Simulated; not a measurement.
**TiPt: a short trajectory by PAW and LAPW**

Aim: follow TiPt in time (30 steps of 1.5 fs at constant energy, with velocities drawn for 800 K) with PAW and LAPW. Both runs start alike, so that frozen cores can be judged against all electrons.

Program: an electronic-structure code. Level of theory: DFT PBEsol, scalar-relativistic. These are calculated values, not measurements.

## 1. The starting structure

The cell holds 4 atoms (Pt2Ti2): a = 6.384 Å, b = 3.192 Å, c = 3.192 Å, α = 90.00°, β = 90.00°, γ = 90.00°.

Coordinates:

```cif
data_structure
_symmetry_space_group_name_H-M 'P 1'
_symmetry_Int_Tables_number 1
_cell_length_a 6.3840
_cell_length_b 3.1920
_cell_length_c 3.1920
_cell_angle_alpha 90.000
_cell_angle_beta 90.000
_cell_angle_gamma 90.000
_cell_volume 65.05
loop_
_atom_site_label
_atom_site_type_symbol
_atom_site_fract_x
_atom_site_fract_y
_atom_site_fract_z
_atom_site_occupancy
Ti1 Ti 0.25000 0.50000 0.50000 1
Ti2 Ti 0.75000 0.50000 0.50000 1
Pt1 Pt 0.00000 0.00000 0.00000 1
Pt2 Pt 0.50000 0.00000 0.00000 1
```

The cell comes from a crystallographic database entry that wasn't checked; take it as a given geometry, which may be far from equilibrium.

## 2. Frozen-core PAW

The input, input.yaml:

```yaml
crystal:
  lattice:
    - [6.384, 0.0, 0.0]
    - [0.0, 3.192, 0.0]
    - [0.0, 0.0, 3.192]
  atoms:
    - { symbol: Ti, position: [0.25, 0.5, 0.5] }
    - { symbol: Ti, position: [0.75, 0.5, 0.5] }
    - { symbol: Pt, position: [0.0, 0.0, 0.0] }
    - { symbol: Pt, position: [0.5, 0.0, 0.0] }
kpoints:
  mp_grid: { grid: [3, 6, 6] }
scf:
  occupations: { method: fermi_dirac, width: 0.08 }
hamiltonian:
  xc: pbesol
  pseudopotentials: { kind: paw }
output:
  forces: true
  stress: true
md:
  timestep: 1.5
  n_steps: 30
  ensemble: nve
  temperature: 800
  initial_velocities: maxwell_boltzmann
  seed: 962846
```

Started as:

```console
$ dft run input.yaml --threads 2 --pin off --max-ram 4096MiB --backend cpu --events-out ev --progress --plain --runs-dir out
```

Standard output, shortened:

```text
Warning: md: disabling space-group detection — thermal motion breaks the input geometry's symmetry, so no spatial operation reduces the k-mesh or symmetrises the density; time reversal is kept, so that k and −k are solved as one point where they differ and the mesh holds both, and exact [...]
Warning: output.stress: scf.convergence.dr2_threshold = 4e-9 eV (the default of an md: trajectory) is looser than the 4e-10 eV advised for a printed stress (1e-10 eV for each atom of the cell: 4). What an SCF threshold leaves in a stress goes as its square root, and in the free energy as [...]
Pseudopotentials: kind: paw
Pseudopotential: Ti, paw, valence charge 12, recommended cutoff 420 eV (normal)
Pseudopotential: Pt, paw, valence charge 18, recommended cutoff 420 eV (normal)
Functional definition: PBEsol
[...]
Crystal: 4 atoms, lattice volume = 65.046 Å³
Basis set: ecut = 420 eV, 1261 PW (Γ), exchange–correlation on 90×48×48 points (8 copies of the dense FFT grid, shifted against one another)
Bands: 36, of which v1, the nominal top of the filled ones, is band 30 counted from 1 (29 counted from 0)
Symmetry: 1 space group operations
k-points: 56 of 108 (time reversal used)
[...]
SCF iter   1: F=—  HF=-29718.588672 eV  |F-HF|=—  |Δ(HF+E_count)|=         —  Δρ=8.95e-3  dr2=5.00e-2  ethr=1.77e-3  ⟨swp⟩=3.9  Hψ=6210  notcnv=0
[...]
md step     0: t =     0.00 fs  T =   800.0 K  F+E_penalty+E_count = -29718.57545128 eV  E_kin = 0.310224 eV  conserved = -29718.26522728 eV  P_inst = -8.6046 GPa  (7 SCF iters)
[...]
md step     2: t =     3.00 fs  T =   796.2 K  F+E_penalty+E_count = -29718.57398801 eV  E_kin = 0.308761 eV  conserved = -29718.26522652 eV  P_inst = -8.5856 GPa  (6 SCF iters)
[...]
md step     4: t =     6.00 fs  T =   785.0 K  F+E_penalty+E_count = -29718.56963934 eV  E_kin = 0.304414 eV  conserved = -29718.26522484 eV  P_inst = -8.5287 GPa  (6 SCF iters)
[...]
md step     6: t =     9.00 fs  T =   766.7 K  F+E_penalty+E_count = -29718.56252466 eV  E_kin = 0.297303 eV  conserved = -29718.26522178 eV  P_inst = -8.4345 GPa  (3 SCF iters)
[...]
md step     8: t =    12.00 fs  T =   741.7 K  F+E_penalty+E_count = -29718.55284763 eV  E_kin = 0.287630 eV  conserved = -29718.26521728 eV  P_inst = -8.3048 GPa  (2 SCF iters)
[...]
md step     9: t =    13.50 fs  T =   727.0 K  F+E_penalty+E_count = -29718.54713536 eV  E_kin = 0.281921 eV  conserved = -29718.26521460 eV  P_inst = -8.2276 GPa  (2 SCF iters)
[...]
md step    10: t =    15.00 fs  T =   710.9 K  F+E_penalty+E_count = -29718.54089693 eV  E_kin = 0.275685 eV  conserved = -29718.26521171 eV  P_inst = -8.1428 GPa  (6 SCF iters)
```

## 3. The output, continued: 30 steps of 1.5 fs from 800 K

The log, continued, shortened:

```text
SCF iter   1: F=—  HF=-29718.534180 eV  |F-HF|=—  |Δ(HF+E_count)|=         —  Δρ=1.02e-5  dr2=3.55e-8  ethr=3.61e-10  ⟨swp⟩=3.4  Hψ=5419  notcnv=0
[...]
md step    11: t =    16.50 fs  T =   693.6 K  F+E_penalty+E_count = -29718.53417981 eV  E_kin = 0.268971 eV  conserved = -29718.26520859 eV  P_inst = -8.0508 GPa  (3 SCF iters)
[...]
md step    16: t =    24.00 fs  T =   593.4 K  F+E_penalty+E_count = -29718.49528759 eV  E_kin = 0.230097 eV  conserved = -29718.26519087 eV  P_inst = -7.5056 GPa  (3 SCF iters)
[...]
md step    21: t =    31.50 fs  T =   484.2 K  F+E_penalty+E_count = -29718.45294282 eV  E_kin = 0.187771 eV  conserved = -29718.26517217 eV  P_inst = -6.8809 GPa  (3 SCF iters)
[...]
md step    26: t =    39.00 fs  T =   385.8 K  F+E_penalty+E_count = -29718.41477275 eV  E_kin = 0.149618 eV  conserved = -29718.26515461 eV  P_inst = -6.2671 GPa  (2 SCF iters)
[...]
md step    29: t =    43.50 fs  T =   339.7 K  F+E_penalty+E_count = -29718.39687603 eV  E_kin = 0.131730 eV  conserved = -29718.26514615 eV  P_inst = -5.9402 GPa  (2 SCF iters)
[...]
md step    30: t =    45.00 fs  T =   327.2 K  F+E_penalty+E_count = -29718.39204178 eV  E_kin = 0.126898 eV  conserved = -29718.26514387 eV  P_inst = -5.8417 GPa  (6 SCF iters)
SCF converged after 6 iterations
Free energy (F): -29718.392042 eV
[...]
E sigma→0 (E₀):  -29718.326179 eV
Entropy (-TS):   -0.131726 eV (-32.932 meV/atom)
Fermi energy:    18.241896 eV
[...]
```

## 4. The output, continued: 30 steps of 1.5 fs from 800 K

Output, continued:

```text
  E_closure    = -0.000000  (closes the sum)
  Σ components = -29718.392042   (vs F -29718.392042, Δ=0.00e0)
--- Forces (eV/Å), atoms counted from 1 ---
  atom   1  Ti    -0.16780643     0.25556577     0.89853830
  atom   2  Ti    -0.50927674     0.12843258    -0.54965732
  atom   3  Pt     0.15760138    -0.21960561    -0.02120173
  atom   4  Pt     0.51947700    -0.16439092    -0.32767574
  max |Σ_I F_I| component: 4.79e-6 eV/Å
--- Stress (GPa, compression-positive) ---
       -5.584741      -0.715056       0.119348
       -0.715056      -5.822305       0.169577
        0.119348       0.169577      -6.951451
  P = ⅓ Tr σ = -6.1195 GPa (-61.195 kbar)
--- MD trajectory: 30 steps, t = 0.0 → 45.0 fs ---
  final state: T = 327.2 K   F+E_penalty+E_count = -29718.39204178 eV   E_kin = 0.126898 eV
  conserved energy: peak-to-peak 8.341e-5 eV (2.085e-5 eV/atom) over 45.0 fs
```

It took 2.4 min on 2 threads of Arm Neoverse V1, shared host; peak memory 0.44 GiB.

## 5. The trajectory

One step in 3; energies are changes from step 0; msd is the mean square displacement from the start, the centre of mass held:

```
time (fs)  T (K)  potential energy change (meV/atom)  total energy change (meV/atom)  pressure (GPa)  msd Ti (Å²)  msd Pt (Å²)
      0.0    800                                 0.0                            0.00            -8.6        0.000        0.000
      4.5    792                                 0.8                            0.00            -8.6        0.001        0.000
      9.0    767                                 3.2                            0.00            -8.4        0.003        0.001
     13.5    727                                 7.1                            0.00            -8.2        0.006        0.001
     18.0    675                                12.1                            0.01            -8.0        0.011        0.002
     22.5    615                                18.0                            0.01            -7.6        0.016        0.003
     27.0    550                                24.3                            0.01            -7.3        0.022        0.005
     31.5    484                                30.6                            0.01            -6.9        0.027        0.006
     36.0    423                                36.6                            0.02            -6.5        0.033        0.008
     40.5    369                                41.8                            0.02            -6.2        0.037        0.010
     45.0    327                                45.9                            0.02            -5.8        0.041        0.012
```

time (fs), T (K) and a bar:
```
      0.0        800 ##############################
      1.5        799 ##############################
      4.5        792 #############################
      6.0        785 #############################
      7.5        777 #############################
     10.5        755 ###########################
     12.0        742 ##########################
     13.5        727 #########################
     15.0        711 ########################
     18.0        675 ######################
     19.5        656 #####################
     21.0        636 ####################
     24.0        593 #################
     25.5        572 ################
     27.0        550 ##############
     30.0        506 ###########
     31.5        484 ##########
     33.0        463 #########
     34.5        442 #######
     37.5        404 #####
     39.0        386 ####
     40.5        369 ###
     43.5        340 #
     45.0        327
```

## 6. Frames from the trajectory

Positions (Å) and forces (eV/Å):

```xyz
4
Lattice="6.384 0.000 0.000 0.000 3.192 0.000 0.000 0.000 3.192" Properties=species:S:1:pos:R:3:forces:R:3 pbc="T T T" time_fs=6.0 T=785 dE=0.0058
Ti    1.604    1.582    1.553    0.001    0.047    0.170
Ti    4.805    1.591    1.611   -0.084    0.011   -0.086
Pt   -0.007    0.008   -0.009    0.031   -0.034   -0.029
Pt    3.192   -0.004    0.016    0.051   -0.024   -0.055
4
Lattice="6.384 0.000 0.000 0.000 3.192 0.000 0.000 0.000 3.192" Properties=species:S:1:pos:R:3:forces:R:3 pbc="T T T" time_fs=12.0 T=742 dE=0.0226
Ti    1.612    1.569    1.512   -0.002    0.091    0.334
Ti    4.822    1.586    1.625   -0.167    0.024   -0.176
Pt   -0.013    0.017   -0.018    0.053   -0.068   -0.050
Pt    3.193   -0.008    0.032    0.116   -0.047   -0.107
4
Lattice="6.384 0.000 0.000 0.000 3.192 0.000 0.000 0.000 3.192" Properties=species:S:1:pos:R:3:forces:R:3 pbc="T T T" time_fs=16.5 T=694 dE=0.0413
Ti    1.618    1.560    1.482   -0.007    0.122    0.447
Ti    4.834    1.583    1.634   -0.229    0.035   -0.245
Pt   -0.018    0.023   -0.025    0.065   -0.092   -0.059
Pt    3.194   -0.011    0.043    0.172   -0.065   -0.143
4
Lattice="6.384 0.000 0.000 0.000 3.192 0.000 0.000 0.000 3.192" Properties=species:S:1:pos:R:3:forces:R:3 pbc="T T T" time_fs=22.5 T=615 dE=0.0719
Ti    1.626    1.548    1.446   -0.020    0.159    0.582
Ti    4.848    1.578    1.646   -0.310    0.052   -0.333
Pt   -0.025    0.031   -0.034    0.078   -0.123   -0.063
Pt    3.195   -0.015    0.059    0.252   -0.088   -0.186
4
Lattice="6.384 0.000 0.000 0.000 3.192 0.000 0.000 0.000 3.192" Properties=species:S:1:pos:R:3:forces:R:3 pbc="T T T" time_fs=28.5 T=528 dE=0.1056
Ti    1.633    1.537    1.414   -0.043    0.192    0.697
Ti    4.860    1.574    1.654   -0.383    0.071   -0.412
Pt   -0.031    0.038   -0.043    0.094   -0.152   -0.057
Pt    3.196   -0.019    0.074    0.333   -0.111   -0.228
4
Lattice="6.384 0.000 0.000 0.000 3.192 0.000 0.000 0.000 3.192" Properties=species:S:1:pos:R:3:forces:R:3 pbc="T T T" time_fs=33.0 T=463 dE=0.1307
Ti    1.639    1.530    1.393   -0.069    0.214    0.769
Ti    4.867    1.571    1.659   -0.432    0.087   -0.463
Pt   -0.036    0.044   -0.050    0.109   -0.173   -0.049
Pt    3.198   -0.022    0.085    0.391   -0.128   -0.258
4
Lattice="6.384 0.000 0.000 0.000 3.192 0.000 0.000 0.000 3.192" Properties=species:S:1:pos:R:3:forces:R:3 pbc="T T T" time_fs=39.0 T=386 dE=0.1607
Ti    1.646    1.522    1.370   -0.114    0.238    0.846
Ti    4.874    1.568    1.663   -0.481    0.108   -0.516
Pt   -0.042    0.051   -0.060    0.133   -0.199   -0.035
Pt    3.200   -0.026    0.099    0.462   -0.148   -0.295
4
Lattice="6.384 0.000 0.000 0.000 3.192 0.000 0.000 0.000 3.192" Properties=species:S:1:pos:R:3:forces:R:3 pbc="T T T" time_fs=45.0 T=327 dE=0.1834
Ti    1.652    1.516    1.353   -0.168    0.256    0.899
Ti    4.878    1.566    1.662   -0.509    0.128   -0.550
Pt   -0.047    0.058   -0.069    0.158   -0.220   -0.021
Pt    3.204   -0.031    0.113    0.519   -0.164   -0.328
```

## 7. Full-potential LAPW

input.yaml: that of step 2 with these lines changed.

```diff
@@ -16,3 +16,3 @@
   xc: pbesol
-  pseudopotentials: { kind: paw }
+  pseudopotentials: { kind: all_electron, lapw: { basis_error: 0.001 } }
 output:
```

Started as:

```console
$ dft run input.yaml --threads 2 --pin off --max-ram 4096MiB --backend cpu --events-out ev --progress --plain --runs-dir out
```

Standard output, shortened:

```text
Warning: md: disabling space-group detection — thermal motion breaks the input geometry's symmetry, so no spatial operation reduces the k-mesh or symmetrises the density; time reversal is kept, so that k and −k are solved as one point where they differ and the mesh holds both, and exact [...]
LAPW: plane waves up to 8.430 Å⁻¹, error target 1.0e-3 eV per atom; small_component_spin mean_spin; Ti in spheres of 1.296 Å, 12 of its electrons in bands, Dirac shells []; Pt in spheres of 1.385 Å, 42 of its electrons in bands, Dirac shells []
[...]
Pseudopotentials: kind: all_electron
Pseudopotential: Ti, LAPW, valence charge 12, Koelling and Harmon's equation, gaussian nucleus
Pseudopotential: Pt, LAPW, valence charge 42, Koelling and Harmon's equation, gaussian nucleus
[... 1 set-up line as earlier in the session ...]
[...]
Crystal: 4 atoms, lattice volume = 65.046 Å³
Basis set: ecut = 270.74565283196563 eV, 677 PW (Γ), exchange–correlation at level 2
[...]
md step     0: t =     0.00 fs  T =   800.0 K  F+E_penalty+E_count = -1048054.58455139 eV  E_kin = 0.310224 eV  conserved = -1048054.27432740 eV  P_inst = -8.6189 GPa  (14 SCF iters)
[...]
md step     4: t =     6.00 fs  T =   785.0 K  F+E_penalty+E_count = -1048054.57874465 eV  E_kin = 0.304419 eV  conserved = -1048054.27432522 eV  P_inst = -8.5429 GPa  (11 SCF iters)
[...]
md step     8: t =    12.00 fs  T =   741.8 K  F+E_penalty+E_count = -1048054.56186641 eV  E_kin = 0.287649 eV  conserved = -1048054.27431804 eV  P_inst = -8.3188 GPa  (10 SCF iters)
[...]
md step    12: t =    18.00 fs  T =   675.3 K  F+E_penalty+E_count = -1048054.53607405 eV  E_kin = 0.261868 eV  conserved = -1048054.27430589 eV  P_inst = -7.9666 GPa  (5 SCF iters)
[...]
md step    16: t =    24.00 fs  T =   593.5 K  F+E_penalty+E_count = -1048054.50434713 eV  E_kin = 0.230156 eV  conserved = -1048054.27429139 eV  P_inst = -7.5200 GPa  (2 SCF iters)
md step    17: t =    25.50 fs  T =   571.8 K  F+E_penalty+E_count = -1048054.49576191 eV  E_kin = 0.221728 eV  conserved = -1048054.27428768 eV  P_inst = -7.3981 GPa  (11 SCF iters)
```

## 8. More of the same log: 30 steps of 1.5 fs from 800 K, LAPW in place of PAW files

The log, continued, shortened:

```text
md step    18: t =    27.00 fs  T =   549.9 K  F+E_penalty+E_count = -1048054.48725177 eV  E_kin = 0.213222 eV  conserved = -1048054.27428395 eV  P_inst = -7.2741 GPa  (10 SCF iters)
[...]
md step    21: t =    31.50 fs  T =   484.4 K  F+E_penalty+E_count = -1048054.46186682 eV  E_kin = 0.187848 eV  conserved = -1048054.27427266 eV  P_inst = -6.8947 GPa  (3 SCF iters)
[...]
md step    24: t =    36.00 fs  T =   422.9 K  F+E_penalty+E_count = -1048054.43798961 eV  E_kin = 0.163982 eV  conserved = -1048054.27426199 eV  P_inst = -6.5194 GPa  (2 SCF iters)
[...]
md step    27: t =    40.50 fs  T =   369.3 K  F+E_penalty+E_count = -1048054.41721436 eV  E_kin = 0.143216 eV  conserved = -1048054.27425226 eV  P_inst = -6.1671 GPa  (4 SCF iters)
[...]
NSCF: frozen V_eff on 56 k-points
[...]
SCF converged after 10 iterations
Free energy (F): -1048054.400819 eV
[...]
E sigma→0 (E₀):  -1048054.334988 eV
Entropy (-TS):   -0.131661 eV (-32.915 meV/atom)
Fermi energy:    21.010737 eV
[...]
--- Forces (eV/Å), atoms counted from 1 ---
  atom   1  Ti    -0.16769734     0.25558371     0.89846122
  atom   2  Ti    -0.50915132     0.12851415    -0.54951141
  atom   3  Pt     0.15737941    -0.21949952    -0.02159622
  atom   4  Pt     0.51946444    -0.16459903    -0.32734411
[...]
--- Stress (GPa, compression-positive) ---
       -5.599006      -0.714872       0.119354
       -0.714872      -5.835660       0.167350
        0.119354       0.167350      -6.963277
  P = ⅓ Tr σ = -6.1326 GPa (-61.326 kbar)
--- Band table (eV; the first three rows and the last of 56) ---
[...]
--- MD trajectory: 30 steps, t = 0.0 → 45.0 fs ---
  final state: T = 327.4 K   F+E_penalty+E_count = -1048054.40081856 eV   E_kin = 0.126975 eV
  conserved energy: peak-to-peak 8.298e-5 eV (2.075e-5 eV/atom) over 45.0 fs
```

It took 45 min on 2 threads of Arm Neoverse V1, shared host; peak memory 0.9 GiB.

## 9. Frames and traces

One step in 2; energies are changes from step 0; msd is the mean square displacement from the start, the centre of mass held:

```
time (fs)  T (K)  potential energy change (meV/atom)  total energy change (meV/atom)  pressure (GPa)  msd Ti (Å²)  msd Pt (Å²)
      0.0    800                                 0.0                            0.00            -8.6        0.000        0.000
      3.0    796                                 0.4                            0.00            -8.6        0.000        0.000
      6.0    785                                 1.5                            0.00            -8.5        0.001        0.000
      9.0    767                                 3.2                            0.00            -8.4        0.003        0.001
     12.0    742                                 5.7                            0.00            -8.3        0.005        0.001
     15.0    711                                 8.7                            0.00            -8.2        0.008        0.001
     18.0    675                                12.1                            0.01            -8.0        0.011        0.002
     21.0    636                                16.0                            0.01            -7.8        0.014        0.003
     24.0    594                                20.1                            0.01            -7.5        0.018        0.004
     27.0    550                                24.3                            0.01            -7.3        0.022        0.005
     30.0    506                                28.6                            0.01            -7.0        0.025        0.006
     33.0    463                                32.7                            0.01            -6.8        0.029        0.007
     36.0    423                                36.6                            0.02            -6.5        0.033        0.008
     39.0    386                                40.2                            0.02            -6.3        0.036        0.009
     42.0    354                                43.3                            0.02            -6.1        0.039        0.011
     45.0    327                                45.9                            0.02            -5.9        0.041        0.012
```

time (fs), T (K) and a bar:
```
      0.0        800 ##############################
      1.5        799 ##############################
      4.5        792 #############################
      6.0        785 #############################
      7.5        777 #############################
     10.5        755 ###########################
     12.0        742 ##########################
     13.5        727 #########################
     15.0        711 ########################
     18.0        675 ######################
     19.5        656 #####################
     21.0        636 ####################
     24.0        594 #################
     25.5        572 ################
     27.0        550 ##############
     30.0        506 ###########
     31.5        484 ##########
     33.0        463 #########
     34.5        443 #######
     37.5        404 #####
     39.0        386 ####
     40.5        369 ###
     43.5        340 #
     45.0        327
```

## 10. Results

| quantity | value |
| --- | --- |
| PAW: length | 30 steps of 1.5 fs |
| PAW: temperature, first and last step | 800 and 327 K |
| PAW: temperature, second half | mean 460 K, from 327 to 615 K |
| PAW: potential energy, second half | +33 meV/atom from this run's first step |
| PAW: largest change of the total energy | 0.02 meV/atom |
| PAW: mean square displacement, second half | Ti 0.029, Pt 0.007 Å² |
| LAPW: length | 30 steps of 1.5 fs |
| LAPW: temperature, first and last step | 800 and 327 K |
| LAPW: temperature, second half | mean 460 K, from 327 to 615 K |
| LAPW: potential energy, second half | +33 meV/atom from this run's first step |
| LAPW: largest change of the total energy | 0.02 meV/atom |
| LAPW: mean square displacement, second half | Ti 0.029, Pt 0.007 Å² |

In words: The temperature starts at 800 K and averages 460 K in the second half, where it still falls, from 615 to 327 K. About half is expected from a start at a minimum: kinetic energy passes into potential energy until both shares match. The total energy strays from its start by at most 0.02 meV/atom, under 0.1 % of the mean kinetic energy, which is good for a step of 1.5 fs. No atom gets farther than 0.26 Å from its start, with the drift of the whole removed, against a typical distance of 2.8 Å between sites at the start. From the same start the temperatures of the two runs stay within 0.3 K of each other. Averages from a run of 45 fs with 4 atoms are rough. The price, with the outputs that each input asks for: 45 min for LAPW against 2.4 min for PAW, about 19 to one.
